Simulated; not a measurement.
Ti2O:

```
CELL_PARAMETERS angstrom
2.91940 0.00000 0.00000
-1.45970 2.52827 0.00000
0.00000 0.00000 4.71300
ATOMIC_POSITIONS crystal
Ti 0.33333 0.66667 0.72126
Ti 0.66667 0.33333 0.27874
O 0.00000 0.00000 0.00000
```

Base run:

```yaml
Program: an electronic-structure code
Functional: PBE
Potentials_or_basis: built-in PAW
Cutoff: "420 eV (not typed: the program's choice for these potentials)"
k_mesh: 10 × 10 × 6
Occupations: gaussian, width 0.028 eV
Spin: no spin polarisation
```

Its results: band gap on the k mesh none (metal or under the smearing width); pressure 11.9 GPa; largest force 1.081 eV/Å.

Problem. The run is repeated on the same cell with these changes: functional from PBE to BLYP; occupations from gaussian, width 0.028 eV to fermi-dirac, width 0.05 eV. What comes out?

Solution. Band gap on the k mesh none (metal or under the smearing width); pressure 18.0 GPa; largest force 0.781 eV/Å.

Caveats: semilocal functionals often make such compounds metallic where correlation or magnetic order opens a gap, which also shifts bond lengths; forces of over 1 eV/Å show positions far from the minimum, so gaps and moduli don't describe the material at rest (some runs); so large a pressure means that the cell lies far from this level's equilibrium, or that cutoff or potentials fall short (some runs); the PAW data sets come from PBE, with cores solved anew for the run's functional, which leaves a small shift of forces and pressure (some runs).

Wall time of the runs with 3 atoms in the input: PBE single point, 2.9 s; BLYP band structure, 6.3 s. They ran on 2 threads of Intel Xeon at 2.5 GHz (Skylake/Cascade Lake). Launch command: `dft run input.yaml --threads 2 --pin off --max-ram 5632MiB --backend cpu --events-out ev --progress --plain --runs-dir out`. The times give a sense of scale, and aren't a controlled comparison. The hosts were shared, so the times are rough. The program was a development build.
